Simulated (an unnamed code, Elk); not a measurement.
## CaCd (Pm-3m): two all-electron programs compared

```yaml
crystal:
  lattice:
    - [3.80926, 0.00000, 0.00000]
    - [0.00000, 3.80926, 0.00000]
    - [0.00000, 0.00000, 3.80926]
  atoms:
    - { symbol: Ca, position: [0.00000, 0.00000, 0.00000] }
    - { symbol: Cd, position: [0.50000, 0.50000, 0.50000] }
```

Cell and positions are as listed in the database, not relaxed. Both programs use PBEsol, scalar-relativistic bands, a 8×8×8 mesh for the density and a 12×12×12 mesh for the levels. Elk 11.2.3 with local patches: APW+lo, RKmax 7.5, extra and conduction local orbitals on the fine mesh. The unnamed code: LAPW with a basis error target of 1 meV/atom.

How do the interband spectra along x compare, as means of ε₂ over windows of 3 eV (independent particles; Gaussian lines of σ = 0.15 eV in the unnamed code, Lorentzian lines of half width 0.11 eV in Elk)?

```csv
window (eV),Elk,unnamed code,unnamed code/Elk
3 to 6,3.79,3.82,1.01
6 to 9,1.33,1.31,0.99
9 to 12,0.65,0.64,0.98
12 to 15,0.21,0.19,0.90
15 to 18,0.30,0.29,0.97
```

Lorentzian tails move some weight between windows, most of all next to a gap or a strong peak.

And the Drude plasma energy along x?

Elk's sum at the mesh points (smearing 0.11 eV) gives 5.59 eV, the unnamed code's at the mesh points (smearing 0.054 eV) 5.56 eV, and a sum over the unnamed code's slopes with each state quadratic over its cell 5.46 eV. Sums at mesh points hang on mesh and smearing, so their spread is mostly sampling and not basis.

Caveats: filled d bands lie too high at this level, so their transitions start too early; these sums move with the mesh, by several per cent and more for small sheets.

Wall time with 2 atoms in the input: PBEsol band structure in the unnamed code, 22 s, on one thread of Intel Xeon 6975P-C (Granite Rapids). Time covers all that its run computed. The hosts were shared with other jobs. The unnamed code was a development build.
